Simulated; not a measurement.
# How far is PAW off for Rb$_{3}$AuO?

```
Rb Au O
1.0
     5.50100    0.00000    0.00000
     0.00000    5.50100    0.00000
     0.00000    0.00000    5.50100
Rb Au O
3 1 1
Cartesian
  2.7505 2.7505 0.0000
  0.0000 2.7505 2.7505
  2.7505 0.0000 2.7505
  0.0000 0.0000 0.0000
  2.7505 2.7505 2.7505
```

Atoms are numbered in the order listed.

The cell is COD entry 1510260, as deposited and not checked against the literature; nothing was relaxed.

No spin–orbit coupling, which matters for the heavy atoms here.

Methods: DFT, PBE, PAW with the program's default frozen-core files, scalar-relativistic; DFT, PBE, all-electron PAW with datasets made for the crystal, scalar-relativistic; DFT, PBE, all-electron LAPW, scalar-relativistic.

For PAW: a Γ-centred 4×4×4 k mesh, Fermi–Dirac smearing of 0.02 eV, cutoff 420 eV, no spin polarisation. The crystal-made all-electron datasets (AE datasets) take a cutoff of 240 eV at this cell. LAPW targets a basis error of 0.5 meV/atom. The runs share mesh, smearing and spin set-up. Plane-wave (PAW) pressures include the program's estimate of the Pulay term.

Stress and pressure are positive in compression.

Spin–orbit coupling is left out, which moves gradients at and beside heavy atoms by some per cent and at worst by a factor of two.

Levels count from the top of the valence band.

```tsv
quantity	PAW	AE datasets	LAPW
pressure (GPa)	1.05	1.05	1.05
band gap (eV)	0.116	0.117	0.116
highest filled level at Γ (eV)	0.000	0.000	0.000
lowest empty level at Γ (eV)	2.904	2.905	2.905
highest filled level at M (eV)	-0.179	-0.179	-0.179
lowest empty level at M (eV)	1.055	1.055	1.055
highest filled level at X (eV)	-0.082	-0.082	-0.082
lowest empty level at X (eV)	0.116	0.117	0.116
field gradient Vzz at Rb1 (10²¹ V/m²)	?	?	–
```

Problem. Fill in "AE datasets" for the row "field gradient Vzz at Rb1 (10²¹ V/m²)".

Solution. -18.10.

Problem. Fill in "PAW" for the row "field gradient Vzz at Rb1 (10²¹ V/m²)".

Solution. -18.39.

Run times: 3 timed runs behind this (inputs of 5 atoms) took 12 to 17 s of wall time each, on 2 threads (processor not recorded). The program was a development build.
